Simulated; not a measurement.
EuNi2As2:

```xyz
5
Lattice="-2.0437 2.0437 5.0634 2.0437 -2.0437 5.0634 2.0437 2.0437 -5.0634" Properties=species:S:1:pos:R:3 pbc="T T T"
Eu    0.0000    0.0000    0.0000
As    0.0000    0.0000    3.6922
As    0.0000    0.0000    6.4346
Ni    2.0437    0.0000    2.5317
Ni    0.0000    2.0437    2.5317
```

The cell is a database's computed one.

Base run:

| Property | Result |
| --- | --- |
| Program | unnamed code |
| Functional | r2SCAN |
| Potentials or basis | built-in PAW |
| Cutoff | 500 eV |
| Density cutoff | 2000 eV |
| k mesh | 9 × 9 × 9 |
| Occupations | fermi-dirac, width 0.05 eV |
| Spin | collinear spin, ferromagnetic start |
| Starting moments | [7.0, 0.0, 0.0, 1.0, 1.0] μB |

Its results: band gap on the k mesh none (metal or under the smearing width); pressure -0.4 GPa; net moment 6.88 μB per cell; site moments Eu +6.74; As -0.01; Ni -0.00 μB; largest force 0.012 eV/Å.

Problem. The run is repeated on the same cell with these changes: functional from r2SCAN to PBEsol; cutoff from 500 eV to 420 eV; density cutoff from 2000 eV to 1680 eV. What comes out?

Solution. Band gap on the k mesh none (metal or under the smearing width); pressure -3.7 GPa; net moment 6.81 μB per cell; site moments Eu +6.66; As -0.01; Ni -0.00 μB; largest force 0.118 eV/Å.

Caveats: spin-orbit coupling is left out, which moves the levels of the heavy elements; without U or exact exchange the f levels are misplaced, which can close gaps and shift moments and volumes; the PAW data sets come from PBE, with cores solved anew for the run's functional, which leaves a small shift of forces and pressure; the magnetic or orbital state may not be the lowest (some runs).

Not every run made on this cell is shown here.

Wall times with 5 atoms in the input: PBEsol band structure, 66 s on 2 threads of Intel Xeon Platinum 8375C (Ice Lake); r2SCAN band structure, 2.9 min on 2 threads of Intel Xeon Platinum 8175M (Skylake/Cascade Lake). Launch command: `dft run input.yaml --threads 2 --pin off --max-ram 5632MiB --backend cpu --events-out ev --progress --plain --runs-dir out`. The times give a sense of scale, and aren't a controlled comparison. The hosts were shared, and the program was a development build.
